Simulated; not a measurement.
Property card for BW

Theory: DFT r2SCAN, scalar-relativistic, plane waves, PAW.

Plane waves to 500 eV, a k mesh through Γ of 14×14×14 on the computed 4-atom cell and Gaussian smearing (0.10 eV); no spin polarisation.

The structure is relaxed at this level of theory with its symmetry kept. Whether it is the stable form of this composition wasn't checked.

Space group Cmcm (No. 63). a = 3.162 Å, b = 8.457 Å, c = 3.095 Å, α = 90.00°, β = 90.00°, γ = 90.00°
```
atom site symmetry x y z
   B    4c m2m  0.0000  0.4386  0.7500
   W    4c m2m  0.0000  0.1446  0.7500
```

```
Space group                                                       : Cmcm (No. 63)
Volume per atom                                                   : 10.34 Å³
Formation energy from the elements' standard states (uncorrected) : -0.363 eV/atom
Generalised Kohn–Sham band gap                                    : none (metal)
Density of states at the Fermi level                              : 1.55 states/eV per cell
Löwdin character within 0.5 eV of the Fermi level                 : W 5d 84 %, B 2p 12 %
Bulk modulus                                                      : 359 GPa
Its pressure derivative                                           : 4.2
Bader charges (e)                                                 : B (2 in the cell) -0.81, W (2 in the cell) 0.81
```

Spin-orbit coupling is left out, which matters for the bands of heavy elements.

Cost: 6 runs of about 22 core-minutes in all, on Arm Neoverse V1 (shared hosts).